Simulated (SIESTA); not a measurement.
MgSe:

```
Se Mg
1.0
     5.93786    0.00000    0.00000
     0.00000    5.93786    0.00000
     0.00000    0.00000    5.93786
Se Mg
4 4
Direct
  0.25000 0.25000 0.25000
  0.75000 0.75000 0.25000
  0.75000 0.25000 0.75000
  0.25000 0.75000 0.75000
  0.00000 0.00000 0.00000
  0.00000 0.50000 0.50000
  0.50000 0.00000 0.50000
  0.50000 0.50000 0.00000
```

The cell comes from a database or a generator and needn't be the stable form of this composition.

Base run:

- Program: SIESTA 5.4.2
- Functional: PBEsol
- Potentials or basis: PseudoDojo 0.4 standard (PBEsol files)
- Basis: DZP (energy shift 0.003 Ry; two zetas on semicore shells)
- Grid cutoff: 800 Ry
- Energy shift: 0.003 Ry
- k mesh: 5 × 5 × 5
- Occupations: fermi-dirac, width 0.05 eV
- Spin: no spin polarisation

Its results: band gap on the k mesh 2.53 eV; pressure 1.1 GPa.

The run is repeated on the same cell with these changes: functional from PBEsol to LDA; potentials or basis from PseudoDojo 0.4 standard (PBEsol files) to PseudoDojo 0.4 standard (LDA files). What comes out?

Band gap on the k mesh 2.43 eV; pressure -0.5 GPa.

Caveats: an odd mesh through Γ misses points on the zone boundary, where band edges often lie; the basis of atomic orbitals isn't converged, which shifts pressures, moduli and gaps.

Wall-clock times with 8 atoms in the input: LDA single point, 79 s; PBEsol single point, 87 s. They ran on one thread of Arm Neoverse V2. The times give a sense of scale, and aren't a controlled comparison. The hosts were shared with other jobs.
